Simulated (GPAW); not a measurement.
# NiO (Fm-3m) in GPAW: further runs, part 2 of 2

GPAW 26.7.0. The steps go on from the part before.

**4. Single point, PBE, collinear spin, ferromagnetic start**

Contents of run.py:

```python
from ase.dft.bandgap import bandgap
from ase.io import read, write
from ase.units import Bohr, GPa
from gpaw import GPAW, PW
from gpaw.elf import elf_from_dft_calculation

atoms = read('POSCAR')
atoms.set_initial_magnetic_moments([1.0, 0.0])

calc = GPAW(mode=PW(800),
            xc='PBE',
            kpts={'size': (11, 11, 11), 'gamma': True},
            occupations={'name': 'methfessel-paxton', 'order': 0, 'width': 0.028000000000000004},
            nbands=22,
            convergence={'density': 1e-05, 'energy': 1e-05},
            maxiter=150,
            txt='gpaw.txt')
atoms.calc = calc
energy = atoms.get_potential_energy()
forces = atoms.get_forces()
stress = atoms.get_stress()
calc.write('gs.gpw')
write('result.traj', atoms)
print(f'Energy: {energy:.6f} eV')
print('Forces (eV/A):')
print(forces.round(4))
print('Stress (GPa):', (stress / GPa).round(3))
print('Moments:', calc.get_magnetic_moments().round(3))
print('Fermi level:', round(calc.get_fermi_level(), 4), 'eV')
print(f'Gap: {bandgap(calc)[0]:.4f} eV, direct: {bandgap(calc, direct=True)[0]:.4f} eV')

# fields on the real-space grid
write('density.cube', atoms, data=calc.get_pseudo_density() * Bohr**3)
write('potential.cube', atoms, data=calc.get_electrostatic_potential())
write('spin.cube', atoms, data=(calc.get_pseudo_density(spin=0) - calc.get_pseudo_density(spin=1)) * Bohr**3)
write('elf.cube', atoms, data=elf_from_dft_calculation(calc).data)
```

Contents of POSCAR:

```
NiO
1.0
    0.0000000000      2.0859016414      2.0859016414
    2.0859016414      0.0000000000      2.0859016414
    2.0859016414      2.0859016414      0.0000000000
Ni O
1 1
Direct
    0.0000000000      0.0000000000      0.0000000000
    0.5000000000      0.5000000000      0.5000000000
```

Potentials or basis: GPAW PAW data sets (gpaw-data 1.2.1), pw.

Started as:

```console
$ OMP_NUM_THREADS=1 python run.py
```

gpaw.txt:

```text
__  _  _
 | _ |_)|_||  |
 |__||  | ||/\| - 26.7.0

Input parameters:
  mode=PW(ecut=800.0),
  convergence={'density': 1e-05, 'energy': 1e-05},
  kpts=MonkhorstPack(size=(11, 11, 11), gamma=True),
  maxiter=150,
  nbands=22,
  occupations=Occupations(name='methfessel-paxton', order=0, width=0.028000000000000004),
  xc=XC(name='PBE')

Diagonalizing LCAO Hamiltonian
Converting LCAO to pw mode

              O

       Ni

Atoms  # Å, Bohr magnetons
|   | symbol |        x |        y |        z |    initial magnetic moments |
|---|--------|----------|----------|----------|-----------------------------|
| 0 |     Ni | 0.000000 | 0.000000 | 0.000000 | ( 0.0000,  0.0000,  1.0000) |
| 1 |      O | 2.085902 | 2.085902 | 2.085902 | ( 0.0000,  0.0000,  0.0000) |

Unit cell  # Å
| periodic |        x |        y |        z |  lengths |    angles |
|----------|----------|----------|----------|----------|-----------|
|      yes | 0.000000 | 2.085902 | 2.085902 | 2.949910 | 60.000000 |
|      yes | 2.085902 | 0.000000 | 2.085902 | 2.949910 | 60.000000 |
|      yes | 2.085902 | 2.085902 | 0.000000 | 2.949910 | 60.000000 |

Number of symmetries: 48
Symmetry operations  # r_c * U_cc + t_c -> r_c
|    | kind |            matrix            |
|----|------|------------------------------|
|  0 |  σ   |  1, 0, 0,  1, 0,-1,  1,-1, 0 |
|  1 |  C2  |  1, 0, 0,  1,-1, 0,  1, 0,-1 |
|  2 |  E   |  1, 0, 0,  0, 1, 0,  0, 0, 1 |
|  3 |  σ   |  1, 0, 0,  0, 0, 1,  0, 1, 0 |
|  4 |  C4  |  1, 0,-1,  1, 0, 0,  1,-1, 0 |
|  5 |  S6  |  1, 0,-1,  1,-1, 0,  1, 0, 0 |
|  6 |  σ   |  1, 0,-1,  0, 1,-1,  0, 0,-1 |
|  7 |  C3  |  1, 0,-1,  0, 0,-1,  0, 1,-1 |
|  8 |  S6  |  1,-1, 0,  1, 0, 0,  1, 0,-1 |
|  9 |  C4  |  1,-1, 0,  1, 0,-1,  1, 0, 0 |
| 10 |  C3  |  1,-1, 0,  0,-1, 1,  0,-1, 0 |
| 11 |  σ   |  1,-1, 0,  0,-1, 0,  0,-1, 1 |
| 12 |  σ   |  0, 1, 0,  1, 0, 0,  0, 0, 1 |
| 13 |  C4  |  0, 1, 0,  0, 1,-1, -1, 1, 0 |
| 14 |  C3  |  0, 1, 0,  0, 0, 1,  1, 0, 0 |
| 15 |  S6  |  0, 1, 0, -1, 1, 0,  0, 1,-1 |
| 16 |  C2  |  0, 1,-1,  1, 0,-1,  0, 0,-1 |
| 17 |  σ   |  0, 1,-1,  0, 1, 0, -1, 1, 0 |
| 18 |  S4  |  0, 1,-1,  0, 0,-1,  1, 0,-1 |
| 19 |  C4  |  0, 1,-1, -1, 1, 0,  0, 1, 0 |
| 20 |  C3  |  0, 0, 1,  1, 0, 0,  0, 1, 0 |
| 21 |  σ   |  0, 0, 1,  0, 1, 0,  1, 0, 0 |
| 22 |  S6  |  0, 0, 1,  0,-1, 1, -1, 0, 1 |
| 23 |  C4  |  0, 0, 1, -1, 0, 1,  0,-1, 1 |
| 24 |  S4  |  0, 0,-1,  1, 0,-1,  0, 1,-1 |
| 25 |  C3  |  0, 0,-1,  0, 1,-1,  1, 0,-1 |
| 26 |  C2  |  0, 0,-1,  0,-1, 0, -1, 0, 0 |
| 27 |  S6  |  0, 0,-1, -1, 0, 0,  0,-1, 0 |
| 28 |  S4  |  0,-1, 1,  1,-1, 0,  0,-1, 0 |
| 29 |  C4  |  0,-1, 1,  0, 0, 1, -1, 0, 1 |
| 30 |  C2  |  0,-1, 1,  0,-1, 0,  1,-1, 0 |
| 31 |  σ   |  0,-1, 1, -1, 0, 1,  0, 0, 1 |
| 32 |  C3  |  0,-1, 0,  1,-1, 0,  0,-1, 1 |
| 33 |  S6  |  0,-1, 0,  0, 0,-1, -1, 0, 0 |
| 34 |  S4  |  0,-1, 0,  0,-1, 1,  1,-1, 0 |
| 35 |  C2  |  0,-1, 0, -1, 0, 0,  0, 0,-1 |
| 36 |  C2  | -1, 1, 0,  0, 1, 0,  0, 1,-1 |
| 37 |  S6  | -1, 1, 0,  0, 1,-1,  0, 1, 0 |
| 38 |  S4  | -1, 1, 0, -1, 0, 1, -1, 0, 0 |
| 39 |  C3  | -1, 1, 0, -1, 0, 0, -1, 0, 1 |
| 40 |  S6  | -1, 0, 1,  0, 0, 1,  0,-1, 1 |
| 41 |  C2  | -1, 0, 1,  0,-1, 1,  0, 0, 1 |
| 42 |  C3  | -1, 0, 1, -1, 1, 0, -1, 0, 0 |
| 43 |  S4  | -1, 0, 1, -1, 0, 0, -1, 1, 0 |
| 44 |  C2  | -1, 0, 0,  0, 0,-1,  0,-1, 0 |
| 45 |  i   | -1, 0, 0,  0,-1, 0,  0, 0,-1 |
| 46 |  σ   | -1, 0, 0, -1, 1, 0, -1, 0, 1 |
| 47 |  C2  | -1, 0, 0, -1, 0, 1, -1, 1, 0 |

BZ-sampling:
  Number of BZ points: 1331
  Number of IBZ points: 56

  Monkhorst-Pack size: [11, 11, 11]
  Monkhorst-Pack shift: [0, 0, 0]

K-points  # in reciprocal-cell coordinates
|     |                                coordinates |     weight |
|-----|--------------------------------------------|------------|
|   0 | (  0.00000000,   0.00000000,   0.00000000) | 0.00075131 |
|   1 | (  0.09090909,   0.09090909,   0.00000000) | 0.00450789 |
|   2 | (  0.09090909,   0.09090909,   0.09090909) | 0.00601052 |
|   3 | (  0.18181818,   0.09090909,   0.09090909) | 0.00901578 |
|   4 | (  0.18181818,   0.18181818,   0.00000000) | 0.00450789 |
|   5 | (  0.18181818,   0.18181818,   0.09090909) | 0.01803156 |
|   6 | (  0.18181818,   0.18181818,   0.18181818) | 0.00601052 |
|   7 | (  0.27272727,   0.18181818,   0.09090909) | 0.01803156 |
|   8 | (  0.27272727,   0.18181818,   0.18181818) | 0.01803156 |
|   9 | (  0.27272727,   0.27272727,   0.00000000) | 0.00450789 |
| ... |                                            |            |
|  55 | (  0.45454545,   0.45454545,   0.45454545) | 0.00601052 |

Plane wave coefficients: 950
Cutoff: 800.0 eV

Spin-components: 2 (collinear spins)
Bands:           22
Projectors:      11
Spin-degeneracy: 1
Datatype:        complex128

Parallelization:
  kpt:    1
  domain: 1
  band:   1

Density:
  Valence electrons: 22.0
  Components: 2
  Grid points: [20 20 20]
  Charge: 0.0  # |e|

Potential:
  Grid points: [20 20 20]

species:
  Ni:
    name:    Nickel
    Z:       28.0
    valence: 16
    core:    12
    charge:  0.0  # [|e|]
    compensation charges:
      type: gauss
      rc: 0.36  # [Å]
      lmax: 2
    cutoffs:
      filter: 2.14  # [Å]
      core: 1.98  # [Å]
    projectors
    | kind |    occ | energy [eV] | rcut [Å] |
    |------|--------|-------------|----------|
    |   4s |  2.000 |      -5.642 |    1.164 |
    |   3p |  6.000 |     -71.394 |    1.207 |
    |   4p |  0.000 |      -1.226 |    1.207 |
    |   3d |  8.000 |      -8.875 |    1.138 |
    |    s |        |      21.570 |    1.164 |
    |    d |        |      18.337 |    1.138 |

    Using partial waves for Ni as LCAO basis

  O:
    name:    Oxygen
    Z:       8.0
    valence: 6
    core:    2
    charge:  0.0  # [|e|]
    compensation charges:
      type: gauss
      rc: 0.21  # [Å]
      lmax: 2
    cutoffs:
      filter: 1.17  # [Å]
      core: 0.83  # [Å]
    projectors
    | kind |    occ | energy [eV] | rcut [Å] |
    |------|--------|-------------|----------|
    |   2s |  2.000 |     -23.961 |    0.688 |
    |   2p |  4.000 |      -9.029 |    0.598 |
    |    s |        |       3.251 |    0.688 |
    |    p |        |      18.182 |    0.598 |
    |    d |        |       0.000 |    0.619 |

    Using partial waves for O as LCAO basis

Reference energy: -43408.850748  # eV

eigensolver:
  PPCG
  Converge bands: occupied
  niter=2

density mixing:
  MSR1-Mixer
  Pratt-step length: 0.05
  Maximum mixing coefficient: 0.75
  Old densities: 10
  SVD Regularization: 0.005
  Good broyden scale: 1.0
  Trust region scale: 1.0
  Backstep threshold: 4.0
  History deletion threshold: 6.0
  Fourier metric: weight=20.0, sigma=0.015

occupation numbers:
  Methfessel-Paxton:
    width: 0.0280  # eV
    order: 0

poisson solver:
  ecut: 6400.0  # eV

xc functional:
  name: PBE with 2 nearest neighbor stencil

convergence criteria:
- Maximum integral of absolute [dens]ity change: 1e-05 electrons / valence electron
- Maximum [total energy] change in last 3 cyles: 1e-05 eV / valence electron
- Maximum integral of absolute [eigenst]ate change: 4e-08 eV^2 / valence electron
maximum number of iterations: 150

SCF iterations
|iter     | |      energy | eigst |  dens |  magmom |
|---------|-|-------------|-------|-------|---------|
|iter:   1| |  -13.595970 | +0.15 |       |  +1.0004|
|iter:   2| |  -13.488364 | -2.32 | -1.13 |  +0.9937|
|iter:   3| |  -13.261891 | -2.29 | -1.17 |  +0.8738|
|iter:   4| |  -13.293823 | -2.79 | -1.67 |  +0.8933|
|iter:   5| |  -13.255727 | -3.57 | -1.72 |  +0.8880|
|iter:   6| |  -13.278196 | -3.93 | -1.96 |  +0.9780|
|iter:   7| |  -13.298328 | -3.83 | -2.12 |  +1.1105|
|iter:   8| |  -13.314251 | -3.90 | -2.01 |  +1.3094|
|iter:   9| |  -13.328153 | -2.93 | -1.99 |  +1.6903|
|iter:  10| |  -13.325589 | -3.90 | -2.39 |  +1.9001|
|iter:  11| |  -13.326886 | -3.62 | -2.39 |  +1.6302|
|iter:  12| |  -13.328778 | -4.63 | -2.87 |  +1.7297|
|iter:  13| |  -13.329156 | -5.09 | -2.72 |  +1.7688|
|iter:  14| |  -13.329084 | -6.84 | -3.15 |  +1.7616|
|iter:  15| |  -13.329163c| -5.13 | -3.15 |  +1.7897|
|iter:  16| |  -13.329167c| -6.14 | -3.36 |  +1.7791|
|iter:  17| |  -13.329169c| -6.83 | -4.07 |  +1.7855|
|iter:  18| |  -13.329168c| -7.05 | -3.73 |  +1.7803|
|iter:  19| |  -13.329168c| -7.57c| -4.91 |  +1.7806|
|iter:  20| |  -13.329167c| -7.96c| -5.12c|  +1.7803|

Converged in 20 steps
Energy contributions relative to reference atoms: (reference = -43408.850748)

Energy contributions:
  Kinetic:          26.654914
  Coulomb:         -22.566753
  Zero:              0.268580
  External:          0.000000
  Xc:              -17.685737
  Entropy:          -0.000342
  Spinorbit:         0.000000
  ----------------------------
  Free energy:     -13.329338
  Extrapolated:    -13.329167

dipole moment: (-8.390533, -8.390533, -8.390533)  # |e|*Ang

Total magnetic moment: (0.000000, 0.000000, 1.780275)

Local magnetic moments
|        x |        y |        z |
|----------|----------|----------|
| 0.000000 | 0.000000 | 1.479376 |  # Ni   0
| 0.000000 | 0.000000 | 0.213349 |  # O    1

Fermi level: 8.161
Eigenvalues  # (at kpt = [0.000, 0.000, 0.000])
| band index |      eig [eV] | occ [0-1] |      eig [eV] | occ [0-1] |
|------------|---------------|-----------|---------------|-----------|
|          0 |       -56.651 |     1.000 |       -54.840 |     1.000 |
|        ... |               |           |               |           |
|          4 |         4.973 |     1.000 |         5.529 |     1.000 |
|          5 |         4.973 |     1.000 |         5.529 |     1.000 |
|          6 |         5.021 |     1.000 |         5.529 |     1.000 |
|          7 |         5.021 |     1.000 |         6.291 |     1.000 |
|          8 |         5.021 |     1.000 |         6.291 |     1.000 |
|          9 |         5.458 |     1.000 |         6.291 |     1.000 |
[... 8 lines left out ...]
|         18 |        30.080 |     0.000 |        30.576 |     0.000 |
|         19 |        30.080 |     0.000 |        30.576 |     0.000 |
|        ... |               |           |               |           |
|         21 |        33.706 |     0.000 |        34.403 |     0.000 |

No gap
No difference between direct/indirect transitions

Forces  # eV/Ang
|        x |       y |        z |
|----------|---------|----------|
|  0.00000 | 0.00000 | -0.00000 |  # Ni   0
| -0.00000 | 0.00000 | -0.00000 |  # O    1

Stress tensor  # eV/Ang^3
|         x |         y |         z |
|-----------|-----------|-----------|
| -0.063792 | -0.000000 |  0.000000 |
| -0.000000 | -0.063792 |  0.000000 |
|  0.000000 |  0.000000 | -0.063792 |

# Writing to gs.gpw (mode='')
```

What came out:

| Property | Result |
| --- | --- |
| Free energy | -13.3293 eV |
| Pressure | 10.2 GPa |
| Band gap on the k mesh | none (metal or under the smearing width) |
| Net moment | 1.78 μB per cell |
| Site moments | Ni +1.48; O +0.21 μB |

Caveat: the stock nickel data set gives pressures a few GPa off other programs; a cell with one magnetic atom can't hold antiferromagnetic order, which such compounds often take; semilocal functionals often make such compounds metallic where correlation or magnetic order opens a gap, which also shifts bond lengths.

**5. Summary**

```tsv
task	level	potentials or basis	cell	smearing	optimizer	fmax	max steps	convergence	gap on the mesh (eV)	pressure (GPa)	moment (μB)
relaxation of cell and atoms	RPBE+D3(BJ)	the program's PAW data sets (release 1.2.1) made for this functional, pw	relaxed	fermi-dirac 0.05 eV	FIRE	0.01 eV/Å	100	density=1e-05 forces=0.0001	none	-0.1	1.82
single point	PBE	GPAW PAW data sets (gpaw-data 1.2.1), pw	as given	gaussian 0.027 eV	-	-	-	-	none	10.2	1.78
single point	PBE	GPAW PAW data sets (gpaw-data 1.2.1), pw	as given	gaussian 0.028 eV	-	-	-	-	none	10.2	1.78
```

Alike in all rows: spin collinear, ferromagnetic start; k mesh 11 × 11 × 11; cutoff (eV) 800.

Caveats: the stock nickel data set gives pressures a few GPa off other programs; a cell with one magnetic atom can't hold antiferromagnetic order, which such compounds often take; semilocal functionals often make such compounds metallic where correlation or magnetic order opens a gap, which also shifts bond lengths; each step starts from the last one's moments, so a moment once lost doesn't come back (some runs); the real-space grid changes only in steps as the cell moves (some runs); pairwise dispersion overbinds metals, which lowers pressure and volume (some runs).

Absolute energies hang on the potentials; compare differences alone.

**6. How close it comes**

Step 3. The gap isn't set beside the deposited one, since this odd mesh misses points on the zone boundary.

Step 4. The gap isn't set beside the deposited one, since this odd mesh misses points on the zone boundary.
